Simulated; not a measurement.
# A run on FeCo3 that went wrong

Someone meant to compute FeCo3 with PBEsol, plane waves and PAW and wrote this input.

```yaml
crystal:
  lattice:
    - [1.8710125053, 0.0, 0.0]
    - [0.0, 1.8710125053, 0.0]
    - [0.0, 0.0, 1.8710125053]
  atoms:
    - { symbol: Fe, position: [0.0, 0.0, 0.0], spin: 2.85 }
    - { symbol: Co, position: [0.5, 0.5, 0.0], spin: 1.83 }
    - { symbol: Co, position: [0.5, 0.0, 0.5], spin: 1.83 }
    - { symbol: Co, position: [0.0, 0.5, 0.5], spin: 1.83 }
basis:
  ecutwfc: 420
kpoints:
  mp_grid: { grid: [12, 12, 12] }
hamiltonian:
  xc: pbesol
scf:
  occupations: { method: gaussian, width: 0.1 }
  max_iter: 98
output:
  forces: true
  stress: true
  eigenvalues: true
  populations: true
magnetization:
  spin_polarized: true
```

Command:

```bash
dft run input.yaml --threads 1 --pin off --max-ram 2560MiB --backend cpu --events-out ev --progress --plain --runs-dir out
```

From the log (HF is the Harris–Foulkes energy, dr2 the density residual in eV):

```text
Pseudopotential: Fe, paw, valence charge 16, recommended cutoff 420 eV (normal)
Pseudopotential: Co, paw, valence charge 17, recommended cutoff 420 eV (normal)
Crystal: 4 atoms, lattice volume = 6.550 Å³
Basis set: ecut = 420 eV, 123 PW (Γ), exchange–correlation on 30×30×30 points (8 copies of the dense FFT grid, shifted against one another)
Bands: 46, of which v1, the nominal top of the filled ones, is band 34 counted from 1 (33 counted from 0)
Symmetry: 48 space group operations
Space group: Pm-3m (ITA 221), of the structure as read, at distance tolerance 1.9e-5 Å
k-points: 84 of 1728
PAW frozen core: Fe, regenerated for the run's functional, and the local potential with it (the file was generated under x = pbe(κ = 0.804, μ = 0.2195), c = pbe(β = 0.0667))
PAW frozen core: Co, regenerated for the run's functional, and the local potential with it (the file was generated under x = pbe(κ = 0.804, μ = 0.2195), c = pbe(β = 0.0667))
Initial density: superposition of atomic densities
Starting moments: Σ|m| = 8.34 μB on 4 of 4 sites
SCF iter   1: HF=-18196.137951 eV  Δρ=1.87e0 (↑1.02e0 ↓1.87e0) dr2=1.03e2  dr2_m=3.68e1  M=0.235 μB ∫|m|=0.235 μB
SCF iter   2: HF=-18506.194097 eV  Δρ=1.26e0 (↑6.73e-1 ↓1.26e0) dr2=4.31e1  dr2_m=1.83e1  M=0.201 μB ∫|m|=0.201 μB
SCF iter   3: HF=-19070.422175 eV  Δρ=2.28e-1 (↑1.28e-1 ↓2.28e-1) dr2=1.39e0  dr2_m=1.01e0  M=0.057 μB ∫|m|=0.057 μB
SCF iter   4: HF=-19255.994083 eV  Δρ=2.57e-1 (↑2.57e-1 ↓2.57e-1) dr2=8.82e0  dr2_m=9.28e-3  M=0.005 μB ∫|m|=0.005 μB
   ...
SCF iter  11: HF=-19282.161863 eV  Δρ=9.41e-5 (↑9.39e-5 ↓9.41e-5) dr2=1.15e-6  dr2_m=2.87e-11  M=-0.000 μB ∫|m|=0.000 μB
SCF iter  12: HF=-19282.161865 eV  Δρ=2.86e-6 (↑2.86e-6 ↓2.59e-6) dr2=4.21e-10  dr2_m=4.02e-12  M=0.000 μB ∫|m|=0.000 μB
SCF iter  13: F=-19282.161865 eV  HF=-19282.161865 eV  Δρ=5.39e-6 (↑5.39e-6 ↓5.37e-6) dr2=3.31e-9  dr2_m=8.34e-14  M=-0.000 μB ∫|m|=0.000 μB
Error: refused after 13 iterations: one_centre_occupation = 2.19e0 (threshold 2.00e0); read on the Co atom at site 2 (counted from 0), in its partial waves of l = 1. The loop had accepted its state. The figure is how many electrons the atom's PAW partial-wave expansion lays in one spin orbital inside its sphere …
```

Question: What is the cause?
A. A total moment locked at a wrong value
B. Too few SCF iterations allowed
C. No spin polarisation on a magnet
D. Lattice vectors converted from bohr twice
E. Plain mixing at a large step in a long cell

Answer: D. Every length is 0.529 of its true value, so the cell is crushed to 15 % of its volume. The cure is the vectors in angstrom.

The change to the input (which also takes the iteration limit of the reference run):

```diff
 crystal:
   lattice:
-    - [1.8710125053, 0.0, 0.0]
-    - [0.0, 1.8710125053, 0.0]
-    - [0.0, 0.0, 1.8710125053]
+    - [3.53570262, 0.0, 0.0]
+    - [0.0, 3.53570262, 0.0]
+    - [0.0, 0.0, 3.53570262]
   atoms:
-    - { symbol: Fe, position: [0.0, 0.0, 0.0], spin: 2.85 }
-    - { symbol: Co, position: [0.5, 0.5, 0.0], spin: 1.83 }
-    - { symbol: Co, position: [0.5, 0.0, 0.5], spin: 1.83 }
-    - { symbol: Co, position: [0.0, 0.5, 0.5], spin: 1.83 }
+    - { symbol: Fe, position: [0.0, 0.0, 0.0], spin: 2.89 }
+    - { symbol: Co, position: [0.5, 0.5, 0.0], spin: 1.87 }
+    - { symbol: Co, position: [0.5, 0.0, 0.5], spin: 1.87 }
+    - { symbol: Co, position: [0.0, 0.5, 0.5], spin: 1.87 }
 scf:
-  max_iter: 98
```

The mended run converges, with a pressure of -8.48 GPa, no gap, site moments (μB) Fe +2.59, Co +1.66 (×3).

Time of the mended run: 32 s on 1 thread of Oxide Virtual Turin-like Processor (Zen 5), on a shared host, peak memory 0.64 GiB.